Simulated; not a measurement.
Input of a run:

The input input.yaml:

```yaml
crystal:
  lattice:
    - [3.92, 0.0, 0.0]
    - [0.0, 3.92, 0.0]
    - [0.0, 0.0, 3.92]
  atoms:
    - { symbol: La, position: [0.0, 0.0, 0.0] }
    - { symbol: Ti, position: [0.5, 0.5, 0.5] }
    - { symbol: O, position: [0.5, 0.0, 0.5] }
    - { symbol: O, position: [0.0, 0.5, 0.5] }
    - { symbol: O, position: [0.5, 0.5, 0.0] }
hamiltonian:
  xc: pbesol
  pseudopotentials: { kind: paw }
kpoints:
  mp_grid: { grid: [7, 7, 7] }
  band_path:
    path:
      - [[0.0, 0.0, 0.0], [0.0, 0.5, 0.0], [0.5, 0.5, 0.0], [0.0, 0.0, 0.0], [0.5, 0.5, 0.5], [0.0, 0.5, 0.0]]
      - [[0.5, 0.5, 0.0], [0.5, 0.5, 0.5]]
    npoints: 14
scf:
  occupations: { method: fermi_dirac, width: 0.05 }
  n_extra_bands: 12
output:
  forces: true
  stress: true
  eigenvalues: true
  fatbands: true
```

Potentials or basis: built-in PAW.

Run with:

```bash
$ dft run input.yaml --threads 2 --pin off --max-ram 5632MiB --backend cpu --events-out ev --progress --plain --runs-dir out
```

(1) Estimate the band gap on the k mesh.

(2) Estimate the pressure.

Answers

(1) none (metal or under the smearing width).

(2) -2.2 GPa.

Caveat: the pressure holds a Pulay correction of +0.6 GPa for the finite cutoff; spin-orbit coupling is left out, which moves the levels of the heavy elements; an odd number of electrons without spin polarisation forces a metal; a magnetic or distorted state may lie lower; semilocal functionals often make such compounds metallic where correlation or magnetic order opens a gap, which also shifts bond lengths; the PAW data sets come from PBE, with cores solved anew for the run's functional, which leaves a small shift of forces and pressure.

The PBEsol band structure behind this (5 atoms in its input) took 5.6 s on 2 threads of Arm Neoverse V1, with a peak memory of 0.37 GiB. The host was shared, so the time is rough. The program was a development build.
